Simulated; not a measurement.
# MnAu4 (I4/m): reference runs

Reference runs on MnAu4: the cell as given and a disturbed copy.

All numbers are computed with an electronic-structure code; they aren't measurements. Logs are shortened: lines on timing, memory, paths and dates and some standing lists are left out, and cuts for length are marked.

### 1 The crystal as given

Symmetry: I4/m, No. 87, tetragonal system. The conventional cell has a = 6.531 Å, b = 6.531 Å, c = 4.002 Å, α = 90.00°, β = 90.00°, γ = 90.00°. Au (site symmetry m) has 9 Au at 2.85 to 2.98 Å and 3 Mn at 2.86 to 2.93 Å as nearest neighbours. Mn (site symmetry 4/m) has 12 Au at 2.86 to 2.93 Å as nearest neighbours.

The cell is a database's computed one.

### 2 Single point, PBE, collinear spin, ferromagnetic start

input.yaml reads:

```yaml
crystal:
  lattice:
    - [-3.2652766479, 3.2652766479, 2.0010586799]
    - [3.2652766479, -3.2652766479, 2.0010586799]
    - [3.2652766479, 3.2652766479, -2.0010586799]
  atoms:
    - { symbol: Au, position: [0.601544965, 0.204611735, 0.8061567] }
    - { symbol: Au, position: [0.795388265, 0.601544965, 0.39693323] }
    - { symbol: Au, position: [0.204611735, 0.398455035, 0.60306677] }
    - { symbol: Au, position: [0.398455035, 0.795388265, 0.1938433] }
    - { symbol: Mn, position: [0.0, 0.0, 0.0], spin: 4.0 }
hamiltonian:
  xc: pbe
  pseudopotentials: { kind: paw }
magnetization:
  spin_polarized: true
kpoints:
  mp_grid: { grid: [8, 8, 8] }
scf:
  occupations: { method: fermi_dirac, width: 0.05 }
output:
  forces: true
  stress: true
  eigenvalues: true
```

Potentials or basis: built-in PAW.

The run is started by

```
$ dft run input.yaml --threads 2 --pin off --max-ram 5120MiB --backend cpu --events-out ev --progress --plain --runs-dir out
```

The log of the run:

```text
Warning: RAYON_NUM_THREADS=2 ignored (pool sized by the plan → 2); use --threads N
Engine: dft, x86_64-unknown-linux-gnu
Pseudopotentials: kind: paw
Pseudopotential: Au, paw, valence charge 19, recommended cutoff 420 eV (normal), Au.paw
Pseudopotential: Mn, paw, valence charge 15, recommended cutoff 420 eV (normal), Mn.paw
Functional definition: PBE
  parameter kappa = 0.804
  parameter beta = 0.06672455060314922
  exchange = pbe_x(kappa = kappa, mu = beta*pi^2/3)
  correlation = pbe_c(beta = beta)
Crystal: 5 atoms, lattice volume = 85.341 Å³
Basis set: ecut = 420 eV, 1671 PW (Γ), exchange–correlation on 72×72×72 points (8 copies of the dense FFT grid, shifted against one another)
Bands: 57, of which v1, the nominal top of the filled ones, is band 46 counted from 1 (45 counted from 0)
Symmetry: 8 space group operations
Space group: I4/m (ITA 87), of the structure as read, at distance tolerance 4.4e-5 Å
Magnetic group: BNS 87.75 (UNI 735), of the structure as read, at distance tolerance 4.4e-5 Å
k-points: 78 of 512
Non-local potential: Au, projectors of the file, l = 0: 3, l = 1: 2, l = 2: 2, l = 3: 1
Non-local potential: Mn, projectors of the file, l = 0: 3, l = 1: 2, l = 2: 3, l = 3: 1
PAW form: soft (Blöchl's): semilocal exchange-correlation on the pseudo side does not see the compensation charge
PAW one-centre angular grid: Au, 590 points (default); XC on 64 Gauss nodes
PAW one-centre angular grid: Mn, 590 points (default); XC on 64 Gauss nodes
Initial density: superposition of atomic densities (chi_scale 0.1, normalization cell, long waves kept (reshape's long-wave potential 0.01 eV rms))
Starting moments: Σ|m| = 4 μB on 1 of 5 sites
Initial wavefunctions: pseudopotential atomic-orbital guess
Functional: x = pbe(κ = 0.804, μ = 0.2195149727645171), c = pbe(β = 0.06672455060314922)
SCF iter   1: F=—  HF=-56501.877520 eV  |F-HF|=—  |Δ(HF+E_count)|=         —  Δρ=1.31e-1 (↑9.04e-2 ↓1.31e-1)  dr2=6.51e1  dr2_m=4.22e-1  M=3.277 μB ∫|m|=3.459 μB  β_m=0.30  ethr=3.10e-3  ⟨swp⟩=5.6  Hψ=28454  notcnv=0  defer=46
Mixer restart at iter 1: flushing history
preconditioner: auto → Kerker (q_TF=auto, 2.758 Å⁻¹)  [metal: Δε(μ)=0.002 eV  Ē_g=8.509 eV  σ=0.050 eV  W_gap=0.01  n_scr=36 (ndim 8)  ℏωp=28.7 eV  f_vac=0.000  D(μ)=3.99/eV (n_scr^D=36)]
spin=Collinear: Kerker preconditioning applied to the charge; magnetization (m = ρ↑ − ρ↓) channel mixes plain (no charge-response kernel on spin).
SCF iter   2: F=—  HF=-56499.122146 eV  |F-HF|=—  |Δ(HF+E_count)|=    2.76e0  Δρ=4.82e-2 (↑4.13e-2 ↓4.82e-2)  dr2=1.50e1  dr2_m=1.56e-2  M=3.697 μB ∫|m|=3.962 μB  β_m=0.39  ethr=3.10e-3  ⟨swp⟩=3.2  Hψ=19248  notcnv=0  defer=442
SCF iter   3: F=—  HF=-56496.954443 eV  |F-HF|=—  |Δ(HF+E_count)|=    2.17e0  Δρ=1.87e-2 (↑1.87e-2 ↓1.65e-2)  dr2=2.70e0  dr2_m=2.33e-2  M=3.834 μB ∫|m|=4.172 μB  β_m=0.50  ethr=3.10e-3  ⟨swp⟩=2.7  Hψ=15188  notcnv=0  defer=447
SCF iter   4: F=—  HF=-56496.297925 eV  |F-HF|=—  |Δ(HF+E_count)|=   6.57e-1  Δρ=1.61e-2 (↑8.47e-3 ↓1.61e-2)  dr2=2.80e-1  dr2_m=3.87e-2  M=4.015 μB ∫|m|=4.384 μB  β_m=0.73  ethr=2.97e-3  ⟨swp⟩=2.1  Hψ=11705  notcnv=0  defer=466
SCF iter   5: F=—  HF=-56496.533559 eV  |F-HF|=—  |Δ(HF+E_count)|=   2.36e-1  Δρ=1.18e-2 (↑2.54e-3 ↓1.18e-2)  dr2=1.71e-1  dr2_m=2.17e-2  M=4.141 μB ∫|m|=4.500 μB  β_m=0.87  ethr=3.08e-4  ⟨swp⟩=2.4  Hψ=16350  notcnv=0  defer=477
SCF iter   6: F=—  HF=-56496.547153 eV  |F-HF|=—  |Δ(HF+E_count)|=   1.36e-2  Δρ=2.81e-3 (↑2.81e-3 ↓1.82e-3)  dr2=2.07e-3  dr2_m=3.59e-3  M=4.158 μB ∫|m|=4.516 μB  β_m=0.93  ethr=1.88e-4  ⟨swp⟩=2.5  Hψ=13937  notcnv=0  defer=477
SCF iter   7: F=—  HF=-56496.548156 eV  |F-HF|=—  |Δ(HF+E_count)|=   1.00e-3  Δρ=1.89e-3 (↑1.42e-3 ↓1.89e-3)  dr2=5.67e-4  dr2_m=2.06e-3  M=4.155 μB ∫|m|=4.518 μB  β_m=0.80  ethr=2.28e-6  ⟨swp⟩=2.0  Hψ=16313  notcnv=0  defer=509
SCF iter   8: F=—  HF=-56496.547924 eV  |F-HF|=—  |Δ(HF+E_count)|=   2.32e-4  Δρ=4.08e-4 (↑3.32e-4 ↓4.08e-4)  dr2=2.73e-5  dr2_m=1.01e-4  M=4.154 μB ∫|m|=4.516 μB  β_m=0.90  ethr=6.23e-7  ⟨swp⟩=2.2  Hψ=15325  notcnv=0  defer=503
SCF iter   9: F=—  HF=-56496.547915 eV  |F-HF|=—  |Δ(HF+E_count)|=   8.84e-6  Δρ=1.01e-4 (↑7.20e-5 ↓1.01e-4)  dr2=2.87e-6  dr2_m=5.61e-6  M=4.154 μB ∫|m|=4.516 μB  β_m=0.95  ethr=3.00e-8  ⟨swp⟩=2.0  Hψ=14033  notcnv=0  defer=498
SCF iter  10: F=—  HF=-56496.547916 eV  |F-HF|=—  |Δ(HF+E_count)|=   1.15e-6  Δρ=1.63e-5 (↑4.11e-6 ↓1.63e-5)  dr2=2.92e-7  dr2_m=6.64e-8  M=4.154 μB ∫|m|=4.516 μB  β_m=0.97  ethr=3.15e-9  ⟨swp⟩=2.3  Hψ=11667  notcnv=0  defer=498
SCF iter  11: F=—  HF=-56496.547916 eV  |F-HF|=—  |Δ(HF+E_count)|=   8.46e-9  Δρ=3.64e-6 (↑3.64e-6 ↓2.67e-6)  dr2=3.80e-8  dr2_m=3.53e-10  M=4.154 μB ∫|m|=4.516 μB  β_m=0.99  ethr=3.21e-10  ⟨swp⟩=1.6  Hψ=9655  notcnv=0  defer=498
SCF iter  12: F=-56496.547916 eV  HF=-56496.547916 eV  |F-HF|=2.15e-8  |Δ(HF+E_count)|=   1.28e-9  Δρ=2.72e-6 (↑2.72e-6 ↓2.35e-6)  dr2=2.14e-8  dr2_m=8.57e-11  M=4.154 μB ∫|m|=4.516 μB  ethr=4.17e-11  ⟨swp⟩=9.1  Hψ=37350  notcnv=0
SCF 1 converged in 12 iterations: F = -56496.547916 eV  dr2 = 2.14e-8
SCF converged after 12 iterations
Magnetization: 4.1540 μB (47.5770 up, 43.4230 down)
Absolute magnetization: 4.5210 μB (∫|ρ↑−ρ↓|, with the PAW one-centre terms)
Spin contamination: 0.2792 ħ² per cell (⟨S²⟩ above its minimum at these occupations)
Per-site moments (μB) at R_I (Å): [(0.028061877724515624, 1.1751069643289895), (0.02806187772451496, 1.1751069643289895), (0.02806187772451498, 1.1751069643289895), (0.028061877724515794, 1.1751069643289895), (4.020048972793737, 1.1787129703512542)]
Free energy (F): -56496.547916 eV
Harris-Foulkes:  -56496.547916 eV  (|F-HF|=2.15e-8)
Internal energy: -56496.534589 eV  (E = F + TS)
E sigma→0 (E₀):  -56496.541253 eV
Entropy (-TS):   -0.013327 eV (-2.665 meV/atom)
Fermi energy:    19.026919 eV
--- Per-component energies (eV) ---
  E_band       = -1137.840550
  E_kinetic    = 2717.612678
  E_local      = -8945.016837  (includes V_loc(G=0)·N_el)
  E_nonlocal   = 543.740145
  E_hartree    = 3770.673307
  E_xc         = -1024.327122
  E_vxc        = -1244.576039  (∫ρ·V_xc dr)
  E_paw        = -40130.692101  (= ΣΔE_a)
  E_vpaw       = -1750.959312  (= ΣTr[D̂ρ^β])
  E_aug_tail   = 0.005788  (compensation charges beyond the density's cutoff)
  E_ewald      = -13428.530447
  E_smearing   = -0.013327  (= −TS)
  E_closure    = 0.000000  (closes the sum)
  Σ components = -56496.547916   (vs F -56496.547916, Δ=0.00e0)
--- Forces (eV/Å), atoms counted from 1 ---
  atom   1  Au     0.03099648     0.00442539    -0.00000000
  atom   2  Au     0.00442539    -0.03099648     0.00000000
  atom   3  Au    -0.00442539     0.03099648     0.00000000
  atom   4  Au    -0.03099648    -0.00442539    -0.00000000
  atom   5  Mn     0.00000000     0.00000000    -0.00000000
  max |Σ_I F_I| component: 1.39e-17 eV/Å
--- Stress (GPa, compression-positive) ---
        1.946499      -0.000000      -0.000000
        0.000000       1.946499       0.000000
        0.000000       0.000000       1.925343
  P = ⅓ Tr σ = 1.9394 GPa (19.394 kbar)
--- Band table (eV; the first three rows and the last of 156) ---
  k-point 0 ↑: bands = ["-86.5656", "-86.5546", "-86.5541", "-86.5541", "-62.3911", "-38.0761", "-38.0555", "-38.0371", "-38.0371", "-38.0317", "-38.0317", "-38.0151", "-37.9893", "-37.9688", "-37.9354", "-37.9224", "-37.9224", "-31.1466", "-31.1466", "-31.1157", "9.5211", "13.1015", "13.1015", "13.3723", "13.4795", "13.5747", "13.6095", "13.7152", "13.7152", "13.9402", "13.9402", "14.3421", "14.3423", "14.8211", "14.8211", "15.6093", "15.7692", "15.8514", "15.8514", "15.8888", "16.6434", "16.7242", "16.8494", "16.9195", "17.2835", "17.2835", "20.1402", "20.7033", "20.7033", "21.3972", "26.1736", "26.2738", "26.2738", "26.7849", "26.8705", "26.8705", "27.0289"]
  k-point 1 ↑: bands = ["-86.5653", "-86.5554", "-86.5540", "-86.5536", "-62.3911", "-38.0758", "-38.0566", "-38.0402", "-38.0396", "-38.0318", "-38.0304", "-38.0058", "-37.9862", "-37.9695", "-37.9368", "-37.9273", "-37.9226", "-31.1467", "-31.1466", "-31.1157", "9.6582", "12.8785", "13.0878", "13.1514", "13.4165", "13.4314", "13.6009", "13.7787", "13.7847", "13.9864", "14.0266", "14.3242", "14.7762", "14.7818", "14.8906", "15.6194", "15.7149", "15.7608", "15.8610", "16.0342", "16.6424", "16.6630", "16.7583", "16.8251", "17.3416", "17.4150", "19.0732", "20.6044", "20.8087", "22.6975", "25.3011", "25.9574", "26.0212", "26.3327", "26.5378", "27.4627", "27.8582"]
  k-point 2 ↑: bands = ["-86.5643", "-86.5569", "-86.5538", "-86.5533", "-62.3911", "-38.0790", "-38.0534", "-38.0497", "-38.0416", "-38.0320", "-38.0189", "-37.9913", "-37.9800", "-37.9712", "-37.9412", "-37.9408", "-37.9233", "-31.1469", "-31.1466", "-31.1157", "10.0580", "12.5660", "12.8558", "12.9343", "13.1435", "13.3411", "13.4297", "13.8614", "13.9401", "13.9727", "14.3537", "14.3855", "14.7012", "15.0678", "15.1914", "15.5206", "15.6562", "15.7881", "16.0184", "16.2728", "16.3022", "16.6548", "16.7191", "16.9106", "17.4321", "17.5042", "17.9549", "20.3802", "21.0259", "24.0266", "24.7335", "25.1992", "25.4105", "25.6526", "26.5301", "27.9215", "28.5663"]
  k-point 77 ↓: bands = ["-86.5273", "-86.5273", "-86.5251", "-86.5220", "-58.0788", "-38.0478", "-38.0200", "-37.9945", "-37.9920", "-37.9920", "-37.9477", "-37.9417", "-37.9417", "-37.9344", "-37.9344", "-37.9242", "-37.8992", "-26.9051", "-26.9051", "-26.9028", "12.3395", "12.3395", "12.3739", "12.6012", "13.0127", "13.1786", "13.1946", "13.3507", "13.9332", "13.9332", "14.5170", "14.5170", "15.0742", "15.6978", "15.8159", "16.0445", "16.0445", "16.0468", "16.6945", "16.8354", "16.8354", "16.9797", "17.2818", "17.2818", "20.4882", "20.5080", "20.5080", "20.5286", "20.6770", "20.7830", "25.8346", "28.8186", "28.8186", "29.8599", "30.2104", "30.2104", "30.7808"]
```

Wall time 20 s (2 threads of AMD EPYC 7B13 (Zen 3), shared host); peak memory 0.82 GiB.

Results:

| Item | Value |
| --- | --- |
| Free energy | -56496.5479 eV |
| Pressure | 1.9 GPa |
| Largest force | 0.031 eV/Å |
| Band gap on the k mesh | none (metal or under the smearing width) |
| Net moment | 4.15 μB per cell |
| Absolute moment | 4.52 μB per cell |
| Site moments | Au +0.03; Mn +4.02 μB |

Forces in eV/Å, atoms in the order of the input:
```
Au   0.031  0.004  0.000
Au   0.004 -0.031  0.000
Au  -0.004  0.031  0.000
Au  -0.031 -0.004  0.000
Mn   0.000  0.000  0.000
```

### 3 Single point, PBE, collinear spin, ferromagnetic start (atoms moved at random, drawn with an rms of 0.05 Å)

input.yaml reads:

```yaml
crystal:
  lattice:
    - [-3.2652766479, 3.2652766479, 2.0010586799]
    - [3.2652766479, -3.2652766479, 2.0010586799]
    - [3.2652766479, 3.2652766479, -2.0010586799]
  atoms:
    - { symbol: Au, position: [0.61913, 0.216916, 0.814189] }
    - { symbol: Au, position: [0.800783, 0.601196, 0.394048] }
    - { symbol: Au, position: [0.200893, 0.388659, 0.595013] }
    - { symbol: Au, position: [0.39794, 0.796935, 0.199495] }
    - { symbol: Mn, position: [0.001922, 0.005865, 0.002612], spin: 4.0 }
hamiltonian:
  xc: pbe
  pseudopotentials: { kind: paw }
magnetization:
  spin_polarized: true
kpoints:
  mp_grid: { grid: [8, 8, 8] }
scf:
  occupations: { method: fermi_dirac, width: 0.05 }
output:
  forces: true
  stress: true
  eigenvalues: true
```

Potentials or basis: built-in PAW.

The run is started by

```
$ dft run input.yaml --threads 2 --pin off --max-ram 5120MiB --backend cpu --events-out ev --progress --plain --runs-dir out
```

It took 2 min on 2 threads of AMD EPYC 7B13 (Zen 3), shared host; peak memory 1.7 GiB.

Results (log left out):

```yaml
Free_energy: -56496.5191 eV
Pressure: 2.2 GPa
Largest_force: 0.379 eV/Å
Band_gap_on_the_k_mesh: none (metal or under the smearing width)
Net_moment: 4.15 μB per cell
Absolute_moment: 4.52 μB per cell
Site_moments: Au +0.03; Mn +4.02 μB
```

Forces on the atoms (eV/Å):
```
Au  -0.108 -0.258 -0.256
Au   0.269  0.043 -0.089
Au   0.231  0.233  0.149
Au  -0.228 -0.003  0.200
Mn  -0.165 -0.015 -0.004
```

Stress tensor (GPa, compression positive):
```
2.21 0.11 0.01
0.11 2.04 0.27
0.01 0.27 2.36
```

Levels at points of the mesh, in eV from the Fermi level:
Spin up:
| k point | band 44 | band 45 | band 46 | band 47 | band 48 | band 49 | band 50 | band 51 | band 52 | band 53 |
| --- | --- | --- | --- | --- | --- | --- | --- | --- | --- | --- |
| (0.00, 0.00, 0.00) | -2.06 | -1.77 | -1.75 | 1.13 | 1.62 | 1.65 | 2.42 | 7.10 | 7.26 | 7.29 |
| (0.00, 0.00, -0.50) | -1.87 | -1.75 | -1.68 | -1.50 | 0.79 | 3.13 | 3.21 | 5.46 | 5.69 | 5.87 |
| (0.00, -0.50, 0.00) | -1.87 | -1.78 | -1.69 | -1.44 | -1.01 | 1.47 | 1.56 | 3.17 | 5.39 | 5.47 |
| (0.00, -0.50, -0.50) | -1.87 | -1.77 | -1.69 | -1.45 | -0.99 | 1.42 | 1.63 | 3.14 | 5.30 | 5.55 |
| (-0.50, 0.00, 0.00) | -1.88 | -1.78 | -1.66 | -1.46 | -1.00 | 1.41 | 1.60 | 3.19 | 5.37 | 5.48 |
| (-0.50, 0.00, -0.50) | -1.88 | -1.76 | -1.68 | -1.45 | -1.00 | 1.37 | 1.65 | 3.19 | 5.29 | 5.56 |
| (-0.50, -0.50, 0.00) | -1.87 | -1.74 | -1.68 | -1.51 | 0.79 | 3.07 | 3.28 | 5.47 | 5.65 | 5.90 |
| (-0.50, -0.50, -0.50) | -1.79 | -1.78 | -1.57 | -1.56 | -1.54 | -1.47 | 1.33 | 6.33 | 9.51 | 9.53 |
Spin down:
```
              k point  band 41  band 42  band 43  band 44  band 45  band 46  band 47  band 48
   (0.00, 0.00, 0.00)    -2.03    -1.55     0.56     1.14     1.27     1.28     1.73     1.76
  (0.00, 0.00, -0.50)    -2.30    -2.14     0.68     0.91     0.95     1.09     1.49     1.56
  (0.00, -0.50, 0.00)    -2.31    -1.65    -0.90    -0.72     0.97     1.14     1.35     1.63
 (0.00, -0.50, -0.50)    -2.37    -1.66    -0.90    -0.70     0.99     1.15     1.36     1.68
  (-0.50, 0.00, 0.00)    -2.37    -1.64    -0.91    -0.76     0.96     1.14     1.34     1.64
 (-0.50, 0.00, -0.50)    -2.34    -1.65    -0.89    -0.81     0.97     1.15     1.35     1.67
 (-0.50, -0.50, 0.00)    -2.31    -2.13     0.68     0.92     0.96     1.07     1.49     1.56
(-0.50, -0.50, -0.50)    -2.18    -2.03    -1.76    -1.75     1.45     1.49     1.49     1.51
```
